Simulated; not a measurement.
The following input was run with an electronic-structure code.

```yaml
crystal:
  lattice:
    - [4.1431621619, -2.5885593162, 0.0]
    - [4.1431621619, 2.5885593162, 0.0]
    - [0.0, 0.0, 8.0496562141]
  atoms:
    - { symbol: Br, position: [0.993857, 0.006143, 0.373476] }
    - { symbol: Br, position: [0.006143, 0.993857, 0.873476] }
    - { symbol: Cl, position: [0.282506, 0.717494, 0.626524] }
    - { symbol: Cl, position: [0.717494, 0.282506, 0.126524] }
basis:
  ecutwfc: 420
kpoints:
  mp_grid: { grid: [6, 6, 4] }
hamiltonian:
  xc: pbesol
scf:
  occupations: { method: gaussian, width: 0.02 }
output:
  forces: true
  stress: true
  eigenvalues: true
```

It can be run as
```bash
dft run input.yaml --threads 1 --pin off --backend cpu --events-out ev --progress --plain --runs-dir out  # memory cap (--max-ram) not shown
```

Level of theory: DFT PBEsol, scalar-relativistic, plane waves, PAW.

Abridged output (iterations and final results):

```
SCF iter   1: F=—  HF=-7594.593281 eV  |F-HF|=—  |Δ(HF+E_count)|=         —  Δρ=3.31e-3  dr2=2.71e-2  ethr=1.77e-3  ⟨swp⟩=6.8  Hψ=4106  notcnv=0
SCF iter   2: F=—  HF=-7594.587770 eV  |F-HF|=—  |Δ(HF+E_count)|=   5.51e-3  Δρ=9.94e-4  dr2=1.26e-3  ethr=9.69e-5  ⟨swp⟩=2.3  Hψ=1627  notcnv=0
SCF iter   3: F=—  HF=-7594.588118 eV  |F-HF|=—  |Δ(HF+E_count)|=   3.48e-4  Δρ=4.67e-4  dr2=3.38e-4  ethr=4.49e-6  ⟨swp⟩=1.7  Hψ=852  notcnv=0
SCF iter   4: F=—  HF=-7594.588336 eV  |F-HF|=—  |Δ(HF+E_count)|=   2.18e-4  Δρ=6.75e-5  dr2=1.05e-5  ethr=1.21e-6  ⟨swp⟩=2.4  Hψ=1260  notcnv=0
SCF iter   5: F=—  HF=-7594.588359 eV  |F-HF|=—  |Δ(HF+E_count)|=   2.35e-5  Δρ=1.45e-5  dr2=4.74e-7  ethr=3.74e-8  ⟨swp⟩=2.2  Hψ=1163  notcnv=0
SCF iter   6: F=-7594.588360 eV  HF=-7594.588360 eV  |F-HF|=7.73e-8  |Δ(HF+E_count)|=   5.09e-7  Δρ=4.12e-6  dr2=3.92e-8  ethr=3.57e-10  ⟨swp⟩=7.1  Hψ=3542  notcnv=0
SCF 1 converged in 6 iterations: F = -7594.588360 eV  dr2 = 3.92e-8
SCF converged after 6 iterations
Free energy (F): -7594.588360 eV
Harris-Foulkes:  -7594.588360 eV  (|F-HF|=7.73e-8)
Internal energy: -7594.588360 eV  (E = F + TS)
E sigma→0 (E₀):  -7594.588360 eV
Fermi energy:    -0.480823 eV
--- Per-component energies (eV) ---
  E_band       = -188.455646
  E_kinetic    = 576.778169
  E_local      = -1331.064859  (includes V_loc(G=0)·N_el)
  E_nonlocal   = 198.879979
  E_hartree    = 412.700619
  E_xc         = -727.053435
  E_vxc        = -440.198618  (∫ρ·V_xc dr)
  E_paw        = -5689.586318  (= ΣΔE_a)
  E_vpaw       = -18.250914  (= ΣTr[D̂ρ^β])
  E_aug_tail   = 0.000192  (compensation charges beyond the density's cutoff)
  E_ewald      = -1035.584112
  E_core_change = 0.341405  (= ΣΔE_core)
  E_smearing   =  0.000000  (= −TS)
--- Forces (eV/Å), atoms counted from 1 ---
  atom   1  Br     0.00000000     0.02296067    -0.05567532
  atom   2  Br     0.00000000    -0.02296067    -0.05567532
  atom   3  Cl     0.00000000     0.85134835     0.05566631
  atom   4  Cl     0.00000000    -0.85134835     0.05566631
--- Stress (GPa, compression-positive) ---
       -0.131929       0.000000       0.000000
        0.000000      -2.499325       0.000000
        0.000000       0.000000      -4.724933
  P = ⅓ Tr σ = -2.4521 GPa (-24.521 kbar)
--- Band table (eV; the first three rows and the last of 39) ---
  k-point 0: bands = ["-16.6899", "-15.6933", "-15.1020", "-13.5695", "-6.3833", "-5.1521", "-3.5730", "-3.2685", "-3.2582", "-2.9439", "-2.5611", "-2.0967", "-2.0419", "-1.3337", "0.2811", "1.1878", "4.3479", "5.8775"]
  k-point 1: bands = ["-16.6068", "-15.9946", "-14.7302", "-13.7403", "-6.2068", "-5.3343", "-3.5095", "-3.3912", "-3.3211", "-3.0894", "-2.2849", "-2.0164", "-1.9317", "-1.4170", "0.2831", "0.9409", "4.5774", "5.6726"]
  k-point 2: bands = ["-16.3646", "-16.3646", "-14.1797", "-14.1797", "-5.7759", "-5.7759", "-3.4150", "-3.4150", "-3.3315", "-3.3315", "-2.0291", "-2.0291", "-1.6425", "-1.6425", "0.4910", "0.4910", "5.1225", "5.1225"]
  k-point 38: bands = ["-16.3366", "-16.3366", "-14.1767", "-14.1767", "-5.7960", "-5.7960", "-3.7772", "-3.7772", "-3.4740", "-3.4740", "-2.0321", "-2.0321", "-1.7146", "-1.7146", "0.4972", "0.4972", "7.3198", "7.3198"]
```

Self-consistency was reached.

The cell holds chains, and where no dispersion correction was added their binding is poorly described.

Run time: the PBEsol single point behind this (4 atoms in its input) took 13 s (wall time) on one thread (processor not recorded). The program was a development build.
